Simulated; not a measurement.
## Ag2O under changes of volume

One of the cells (14.889 Å³/atom); the others are scaled copies at fixed shape and fractional positions:

```
CELL_PARAMETERS angstrom
3.21547 0.00000 0.00000
-1.60773 2.78468 0.00000
0.00000 0.00000 4.98855
ATOMIC_POSITIONS crystal
Ag 0.33333 0.66667 0.71262
Ag 0.66667 0.33333 0.28738
O 0.00000 0.00000 0.00000
```

The cell comes from a database or a generator and needn't be the stable form of this composition.

```yaml
Program: an electronic-structure code
Functional: PBE
Potentials_or_basis: built-in PAW
Cutoff: "420 eV (not typed: the program's choice for these potentials)"
k_mesh: 10 × 10 × 6
Occupations: fermi-dirac, width 0.05 eV
Spin: no spin polarisation
```

```tsv
volume (Å³/atom)	energy over the lowest point (meV/atom)	pressure (GPa)	largest force (eV/Å)
13.996	12.86	6.2	0.244
14.294	?	?	?
14.591	0.00	1.0	0.106
14.889	0.17	-1.1	0.042
15.187	4.05	-3.0	0.018
15.485	11.16	-4.6	0.074
15.783	21.11	-6.0	0.128
```

**Question.** What does the run at 14.294 Å³/atom give?

**Answer.** Energy over the lowest point 4.04 meV/atom; pressure 3.4 GPa; largest force 0.173 eV/Å.

Worked out: A Birch-Murnaghan fit of order 3 (a polynomial in V^(-2/3)) to the other rows has its minimum at 14.73 Å³/atom with B0 = V·E''(V) = 105 GPa and B' = 5.5 at fixed shape and positions, which overstates the stiffness. It gives 4.02 meV/atom at 14.294 Å³/atom, against the run's 4.04, and -dE/dV = 3.4 GPa, against 3.4.

Energies are extrapolated to zero smearing.

Cost: 7 timed runs behind this (PBE single point; inputs of 3 atoms) took 1.9 to 2.8 s of wall time each (median 2 s), on 2 threads of Arm Neoverse V1. Launch command: `dft run input.yaml --threads 2 --pin off --max-ram 5120MiB --backend cpu --events-out ev --progress --plain --runs-dir out`. The hosts were shared, so the times are rough. The program was a development build.
